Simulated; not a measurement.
The system is CuCl.

```
Cu Cl
1.0
     3.91000    0.00000    0.00000
    -1.95500    3.38616    0.00000
     0.00000    0.00000    6.42000
Cu Cl
2 2
Direct
  0.66667 0.33333 0.50000
  0.33333 0.66667 0.00000
  0.66667 0.33333 0.88500
  0.33333 0.66667 0.38500
```

Base run:

```yaml
Program: an electronic-structure code
Functional: PBEsol
Potentials_or_basis: all-electron LAPW, scalar-relativistic
Cutoff: 256 eV (chosen from the basis error)
Basis_error_allowed: 0.002 eV/atom
k_mesh: 8 × 8 × 4
Occupations: fermi-dirac, width 0.05 eV
Spin: no spin polarisation
```

Its results: band gap on the k mesh 0.34 eV, direct; pressure -5.9 GPa; largest force 0.025 eV/Å.

The run is repeated on the same cell with these changes: functional from PBEsol to LDA. What comes out?

Band gap on the k mesh 0.30 eV, direct; pressure -8.4 GPa; largest force 0.009 eV/Å.

LDA binds more tightly than PBEsol, so the same cell stands under less pressure.

Wall time of the runs with 4 atoms in the input: LDA band structure, 24 s; PBEsol band structure, 30 s. They ran on 2 threads of Arm Neoverse V2. The times give a sense of scale, and aren't a controlled comparison. The hosts were shared, so the times are rough. The program was a development build.
